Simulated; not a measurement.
## How long does this run take?

```yaml
crystal:
  lattice:
    - [4.5999991957, 2.6558107739, 3.62667]
    - [-4.5999991957, 2.6558107739, 3.62667]
    - [0.0, -5.3116215478, 3.62667]
  atoms:
    - { symbol: Mo, position: [0.2129, 0.4055, 0.5504] }
    - { symbol: Mo, position: [0.5504, 0.2129, 0.4055] }
    - { symbol: Mo, position: [0.4055, 0.5504, 0.2129] }
    - { symbol: Mo, position: [0.7871, 0.5945, 0.4496] }
    - { symbol: Mo, position: [0.4496, 0.7871, 0.5945] }
    - { symbol: Mo, position: [0.5945, 0.4496, 0.7871] }
    - { symbol: S, position: [0.21711, 0.21711, 0.21711] }
    - { symbol: S, position: [0.78289, 0.78289, 0.78289] }
    - { symbol: S, position: [0.3869, 0.1318, 0.7368] }
    - { symbol: S, position: [0.7368, 0.3869, 0.1318] }
    - { symbol: S, position: [0.1318, 0.7368, 0.3869] }
    - { symbol: S, position: [0.6131, 0.8682, 0.2632] }
    - { symbol: S, position: [0.2632, 0.6131, 0.8682] }
    - { symbol: S, position: [0.8682, 0.2632, 0.6131] }
kpoints:
  mp_grid: { grid: [5, 5, 5] }
scf:
  occupations: { method: fermi_dirac, width: 0.05 }
hamiltonian:
  xc: pbe
  pseudopotentials: { kind: paw, frozen_core: stored }
output:
  forces: true
  stress: true
  populations: true
  efg: { quadrupole_moments_barn: { Mo: -0.022, S: -0.0694 } }
```

```sh
dft run input.yaml --threads 1 --pin off --max-ram 3072MiB --backend cpu --events-out ev --progress --plain --runs-dir out
```

It runs on 1 thread of Intel Xeon 6975P-C (Granite Rapids) (x86_64; 16 cores open to the job, memory cap 3.0 GiB, no GPU), a shared host with a load of 0.3 a core.

Q: Estimate the wall time and the peak memory.

A: About 19 s of wall time (19 s of CPU time) and 0.72 GiB. The run holds 132 valence electrons in 80 bands, about 5203 plane waves a k-point and 23 irreducible k-points, and took 7 SCF iterations. Times on a shared host vary by tens of per cent.
